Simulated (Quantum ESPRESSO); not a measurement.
# Nb2N (P-3m1) in Quantum ESPRESSO: single point with LDA

Aim: the single point of Nb2N with LDA.

All numbers are computed with Quantum ESPRESSO 7.5; they aren't measurements. Logs are shortened: lines on timing, memory, paths and dates and some standing lists are left out, and cuts for length are marked.

### Step 1. The crystal as given

Symmetry: P-3m1, No. 164, trigonal system. The conventional cell has a = 3.157 Å, b = 3.157 Å, c = 4.857 Å, α = 90.00°, β = 90.00°, γ = 120.00°. Around Nb (site symmetry 3m) lie 3 N at 2.18 Å. N (site symmetry -3m) has 6 Nb at 2.18 Å as nearest neighbours.

The cell comes from a database or a generator and needn't be the stable form of this composition.

### Step 2. Single point, LDA

The input, scf.in:

```
&CONTROL
  calculation = 'scf'
  prefix = 'pwscf'
  outdir = './tmp'
  pseudo_dir = './pseudo'
/
&SYSTEM
  ibrav = 0
  A = 3.15742006
  nat = 3
  ntyp = 2
  ecutwfc = 59
  nbnd = 23
  occupations = 'smearing'
  smearing = 'fd'
  degauss = 0.00367493
  force_symmorphic = .true.
/
&ELECTRONS
  conv_thr = 6d-10
  electron_maxstep = 120
  mixing_beta = 0.5
/
ATOMIC_SPECIES
Nb    92.9064 Nb.upf
N     14.0070 N.upf
CELL_PARAMETERS alat
   1.0000000001    0.0000000000    0.0000000000
  -0.5000000000    0.8660254039    0.0000000000
   0.0000000000    0.0000000000    1.5381839944
ATOMIC_POSITIONS alat
Nb     0.0000000000    0.5773502693    1.1499155906
Nb     0.5000000001    0.2886751346    0.3882684039
N      0.0000000000    0.0000000000    0.7690919972
K_POINTS automatic
12 12 6 0 0 0
```

The input, nscf.in:

```
&CONTROL
  calculation = 'nscf'
  prefix = 'pwscf'
  outdir = './tmp'
  pseudo_dir = './pseudo'
/
&SYSTEM
  ibrav = 0
  A = 3.15742006
  nat = 3
  ntyp = 2
  ecutwfc = 59
  nbnd = 41
  occupations = 'smearing'
  smearing = 'fd'
  degauss = 0.00367493
  force_symmorphic = .true.
/
&ELECTRONS
  conv_thr = 1d-08
  diago_full_acc = .true.
  diago_thr_init = 1d-06
/
ATOMIC_SPECIES
Nb    92.9064 Nb.upf
N     14.0070 N.upf
CELL_PARAMETERS alat
   1.0000000001    0.0000000000    0.0000000000
  -0.5000000000    0.8660254039    0.0000000000
   0.0000000000    0.0000000000    1.5381839944
ATOMIC_POSITIONS alat
Nb     0.0000000000    0.5773502693    1.1499155906
Nb     0.5000000001    0.2886751346    0.3882684039
N      0.0000000000    0.0000000000    0.7690919972
K_POINTS automatic
9 9 6 0 0 0
```

Potentials or basis: PseudoDojo 0.4.1 SR LDA standard.

Started as:

```console
$ OMP_NUM_THREADS=1 pw.x -in scf.in > scf.out
$ OMP_NUM_THREADS=1 pw.x -in nscf.in > nscf.out
```

scf.out:

```text
This program is part of the open-source Quantum ESPRESSO suite
     for quantum simulation of materials; please cite
[... 9 lines left out ...]
     --------------------
     sticks:   dense  smooth     PW     G-vecs:    dense   smooth      PW
     Sum         583     583    169                17415    17415    2905

     Using Slab Decomposition

     bravais-lattice index     =            0
     lattice parameter (alat)  =       5.9667  a.u.
     unit-cell volume          =     282.9649 (a.u.)^3
     number of atoms/cell      =            3
     number of atomic types    =            2
     number of electrons       =        31.00
     number of Kohn-Sham states=           23
     kinetic-energy cutoff     =      59.0000  Ry
     charge density cutoff     =     236.0000  Ry
     scf convergence threshold =      6.0E-10
     mixing beta               =       0.5000
     number of iterations used =            8  plain     mixing
     Exchange-correlation= SLA  PW   NOGX NOGC
                           (   1   4   0   0   0   0   0)

     celldm(1)=   5.966659  celldm(2)=   0.000000  celldm(3)=   0.000000
     celldm(4)=   0.000000  celldm(5)=   0.000000  celldm(6)=   0.000000

     crystal axes: (cart. coord. in units of alat)
               a(1) = (   1.000000   0.000000   0.000000 )
               a(2) = (  -0.500000   0.866025   0.000000 )
               a(3) = (   0.000000   0.000000   1.538184 )

     reciprocal axes: (cart. coord. in units 2 pi/alat)
               b(1) = (  1.000000  0.577350 -0.000000 )
               b(2) = (  0.000000  1.154701  0.000000 )
               b(3) = (  0.000000 -0.000000  0.650117 )

     PseudoPot. # 1 for Nb read from file:
     Nb.upf
     Pseudo is Norm-conserving + core correction, Zval = 13.0
     Generated using ONCVPSP code by D. R. Hamann
     Using radial grid of 1640 points,  6 beta functions with:
                l(1) =   0
                l(2) =   0
                l(3) =   1
                l(4) =   1
                l(5) =   2
                l(6) =   2

     PseudoPot. # 2 for N  read from file:
     N.upf
     Pseudo is Norm-conserving + core correction, Zval =  5.0
     Generated using ONCVPSP code by D. R. Hamann
     Using radial grid of 1058 points,  4 beta functions with:
                l(1) =   0
                l(2) =   0
                l(3) =   1
                l(4) =   1

     atomic species   valence    mass     pseudopotential
     Nb               13.00    92.90640     Nb( 1.00)
     N                 5.00    14.00700     N ( 1.00)

     12 Sym. Ops., with inversion, found

   Cartesian axes

     site n.     atom                  positions (alat units)
         1        Nb     tau(   1) = (   0.0000000   0.5773503   1.1499156  )
         2        Nb     tau(   2) = (   0.5000000   0.2886751   0.3882684  )
         3        N      tau(   3) = (   0.0000000   0.0000000   0.7690920  )

     number of k points=   100  Fermi-Dirac smearing, width (Ry)=  0.0037

     Number of k-points >= 100: set verbosity='high' to print them.

     Dense  grid:    17415 G-vectors     FFT dimensions: (  30,  30,  45)

     Initial potential from superposition of free atoms

     starting charge      30.9963, renormalised to      31.0000
     Starting wfcs are   24 randomized atomic wfcs

     Self-consistent Calculation

     iteration #  1     ecut=    59.00 Ry     beta= 0.50
     Davidson diagonalization with overlap
     ethr =  1.00E-02,  avg # of iterations =  2.9

     total energy              =    -269.90316336 Ry
     estimated scf accuracy    <       1.00017552 Ry

     iteration #  2     ecut=    59.00 Ry     beta= 0.50
     Davidson diagonalization with overlap
     ethr =  3.23E-03,  avg # of iterations =  2.2

     total energy              =    -270.08755969 Ry
     estimated scf accuracy    <       1.10603165 Ry

     iteration #  3     ecut=    59.00 Ry     beta= 0.50
     Davidson diagonalization with overlap
     ethr =  3.23E-03,  avg # of iterations =  2.0

     total energy              =    -270.28921263 Ry
     estimated scf accuracy    <       0.02551168 Ry

     iteration #  4     ecut=    59.00 Ry     beta= 0.50
     Davidson diagonalization with overlap
     ethr =  8.23E-05,  avg # of iterations =  2.9

     total energy              =    -270.29326845 Ry
     estimated scf accuracy    <       0.00252420 Ry

     iteration #  5     ecut=    59.00 Ry     beta= 0.50
     Davidson diagonalization with overlap
     ethr =  8.14E-06,  avg # of iterations =  2.7

     total energy              =    -270.29353732 Ry
     estimated scf accuracy    <       0.00014207 Ry

     iteration #  6     ecut=    59.00 Ry     beta= 0.50
     Davidson diagonalization with overlap
     ethr =  4.58E-07,  avg # of iterations =  2.7

     total energy              =    -270.29356631 Ry
     estimated scf accuracy    <       0.00002534 Ry

     iteration #  7     ecut=    59.00 Ry     beta= 0.50
     Davidson diagonalization with overlap
     ethr =  8.17E-08,  avg # of iterations =  2.0

     total energy              =    -270.29357168 Ry
     estimated scf accuracy    <       0.00000087 Ry

     iteration #  8     ecut=    59.00 Ry     beta= 0.50
     Davidson diagonalization with overlap
     ethr =  2.79E-09,  avg # of iterations =  2.3

     total energy              =    -270.29357181 Ry
     estimated scf accuracy    <       0.00000004 Ry

     iteration #  9     ecut=    59.00 Ry     beta= 0.50
     Davidson diagonalization with overlap
     ethr =  1.40E-10,  avg # of iterations =  2.8

     total energy              =    -270.29357182 Ry
     estimated scf accuracy    <          9.6E-09 Ry

     iteration # 10     ecut=    59.00 Ry     beta= 0.50
     Davidson diagonalization with overlap
     ethr =  3.11E-11,  avg # of iterations =  2.1

     total energy              =    -270.29357182 Ry
     estimated scf accuracy    <          6.4E-10 Ry

     iteration # 11     ecut=    59.00 Ry     beta= 0.50
     Davidson diagonalization with overlap
     ethr =  2.08E-12,  avg # of iterations =  2.0

     End of self-consistent calculation

     Number of k-points >= 100: set verbosity='high' to print the bands.

     the Fermi energy is    17.7423 ev

!    total energy              =    -270.29357182 Ry
     estimated scf accuracy    <          3.6E-11 Ry
     smearing contrib. (-TS)   =      -0.00070521 Ry
     internal energy E=F+TS    =    -270.29286661 Ry

     The total energy is F=E-TS. E is the sum of the following terms:
     one-electron contribution =     -33.28492089 Ry
     hartree contribution      =      35.05058156 Ry
     xc contribution           =     -58.09884245 Ry
     ewald contribution        =    -213.95968482 Ry

     convergence has been achieved in  11 iterations

=------------------------------------------------------------------------------=
   JOB DONE.
=------------------------------------------------------------------------------=
```

It took 2.6 min on 1 thread of Intel Xeon at 2.50GHz (Skylake/Cascade Lake), shared host; peak memory 0.12 GiB.

What came out:

| Item | Value |
| --- | --- |
| Band gap on the k mesh, mean-field level | none (metal or under the smearing width) |
